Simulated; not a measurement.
Defect calculation, host Bi2Te3

Theory: DFT PBE, scalar-relativistic, plane waves, PAW. (420 eV cutoff, 2×2×2 k-mesh, Gaussian smearing of 0.01 eV, no spin polarisation)

Host crystal, relaxed:

```cif
data_structure
_symmetry_space_group_name_H-M 'P 1'
_symmetry_Int_Tables_number 1
_cell_length_a 11.0218
_cell_length_b 11.0218
_cell_length_c 11.0218
_cell_angle_alpha 23.275
_cell_angle_beta 23.275
_cell_angle_gamma 23.275
_cell_volume 183.54
loop_
_atom_site_label
_atom_site_type_symbol
_atom_site_fract_x
_atom_site_fract_y
_atom_site_fract_z
_atom_site_occupancy
Bi1 Bi 0.60277 0.60277 0.60277 1
Bi2 Bi 0.39723 0.39723 0.39723 1
Te1 Te 0.78402 0.78402 0.78402 1
Te2 Te 0.00000 0.00000 0.00000 1
Te3 Te 0.21598 0.21598 0.21598 1
```

Supercell of 35 atoms, rows in host cell vectors: 2 -3 1; 3 -1 -2; 2 -1 0. Atoms relax at the host's cell from a start displaced at random by 0.06 Å near the defect, so other minima may exist. The cell is small, so energies carry finite-size errors of tenths of an eV. The host's Kohn–Sham gap is 0.54 eV. Atoms are taken from and returned to the elements' standard states.

Spin-orbit coupling is left out, which matters for the bands and energies of heavy elements.

The defect is an interstitial at (0.500, 0.500, 0.500) of the host cell.

| charge | E_f at the valence band top (eV) | moment (μB) | largest move (Å) | atoms near the site |
| --- | --- | --- | --- | --- |
| 0 | 2.07 | 0.00 | 0.15 | 1 Te at 3.15 Å, 4 Te at 3.16 Å, 1 Te at 3.17 Å, 1 Bi at 3.40 Å, 1 Bi at 3.45 Å |

Task: Which element is it? Judge by the nearest distance in charge 0 and covalent radii.
A. H
B. Te
C. F
D. Ni
E. Ge

Result: B. The nearest neighbour is Te at 3.15 Å, and the summed covalent radii with Te are 1.95 Å for F, 2.58 Å for Ge, 1.69 Å for H, 2.62 Å for Ni, 2.76 Å for Te, so Te fits best. Bonds can miss such sums by a tenth of an ångström or more.

Timing: 4 of the runs behind this (inputs of 2 to 36 atoms) took 10 s to 13 min of wall time each, on 1 to 4 threads of Intel Xeon 6975P-C (Granite Rapids) or Intel Xeon at 2.5 GHz (Skylake/Cascade Lake), where recorded. Of these: PBE single point (35 atoms), 20 s on 4 threads; PBE relaxation (36 atoms), 13 min on 4 threads. The times give a sense of scale, and aren't a controlled comparison. Some machines were shared with other jobs. The program was a development build.
